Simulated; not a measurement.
# InRh: further runs on the relaxed cell

One table from this session's results is given with a row withheld; the runs are named, their logs left out.

Computed with an electronic-structure code (DFT PBEsol, scalar-relativistic, plane waves, PAW, unless a step's input says otherwise).

1 further run of the same task is left out (set aside as unsound or not needed).

## The starting structure

It takes space group Pm-3m (No. 221, cubic). Conventional cell: a = 3.189 Å, b = 3.189 Å, c = 3.189 Å, α = 90.00°, β = 90.00°, γ = 90.00°. In (site symmetry m-3m) is surrounded by 8 Rh at 2.76 Å. Around Rh (site symmetry m-3m) lie 8 In at 2.76 Å.

As a file:

```
CELL_PARAMETERS angstrom
3.18916 0.00000 0.00000
0.00000 3.18916 0.00000
0.00000 0.00000 3.18916
ATOMIC_POSITIONS crystal
In 0.50000 0.50000 0.50000
Rh 0.00000 0.00000 0.00000
```

This cell was relaxed beforehand with the same method: volume 16.22 Å³/atom, gap on the mesh none (metal).

The first run:

input.yaml

```yaml
crystal:
  lattice:
    - [3.1891550775, 0.0, 0.0]
    - [0.0, 3.1891550775, 0.0]
    - [0.0, 0.0, 3.1891550775]
  atoms:
    - { symbol: In, position: [0.5, 0.5, 0.5] }
    - { symbol: Rh, position: [0.0, 0.0, 0.0] }
basis:
  ecutwfc: 420
kpoints:
  mp_grid: { grid: [14, 14, 14] }
  band_path:
    path:
      - [[0.0, 0.0, 0.0], [0.0, 0.5, 0.0], [0.5, 0.5, 0.0], [0.0, 0.0, 0.0], [0.5, 0.5, 0.5], [0.0, 0.5, 0.0]]
      - [[0.5, 0.5, 0.5], [0.5, 0.5, 0.0]]
    npoints: 14
hamiltonian:
  xc: pbesol
scf:
  occupations: { method: gaussian, width: 0.1 }
  n_extra_bands: 6
output:
  forces: true
  stress: true
  eigenvalues: true
  populations: true
  dos: { projected: true, de: 0.02, nscf_kmesh: { grid: [21, 21, 21] } }
  bader: true
```

Launch:

```sh
$ dft run input.yaml --threads 1 --pin off --max-ram 2560MiB --backend cpu --events-out ev --progress --plain --runs-dir out
```

Among the steps run: Electronic structure at the relaxed geometry; Back to the database's cell; Point at V/V0 = 0.97; Point at V/V0 = 1.03; Point at V/V0 = 0.94; Volume × 1.06; Point at V/V0 = 0.91; Point at V/V0 = 1.10; The cell scaled to 0.88 of its volume.

One of the session's tables, all rows but one given; the rest of the session is left out.

It belongs to the step «Energy against volume». 

```
volume (Å³/atom)  energy above the lowest point (meV/atom)  pressure (GPa)
          14.272                                     164.0           30.75
          14.758                                         ?               ?
          15.245                                      35.8           12.60
          15.731                                       8.3            5.72
          16.218                                       0.0           -0.02
          16.705                                       7.6           -4.81
          17.191                                      28.5           -8.78
          17.840                                      73.2          -13.04
```

Estimate the missing values for volume (Å³/atom) = 14.758.

Worked estimate for «energy above the lowest point (meV/atom)». A straight line through the neighbours (14.272, 164.0) and (15.245, 35.8) gives 164.0 + (35.8 − 164.0) × (14.758 − 14.272) / (15.245 − 14.272) = 100.0; a parabola fitted to 3 rows on both sides gives 87.8.

The run gave: energy above the lowest point (meV/atom): 86.1; pressure (GPa): 20.85. In «energy above the lowest point (meV/atom)» the line misses by +13.9 and the parabola by +1.7.

Wall time of the runs with 2 atoms in the input, where recorded: PBEsol single point (9 runs), 3.9 to 23 s each; PBEsol cell relaxation, 19 s. They ran on one thread of Arm Neoverse V1. The times give a sense of scale, and aren't a controlled comparison. The hosts were shared, so the times are rough. The program was a development build.
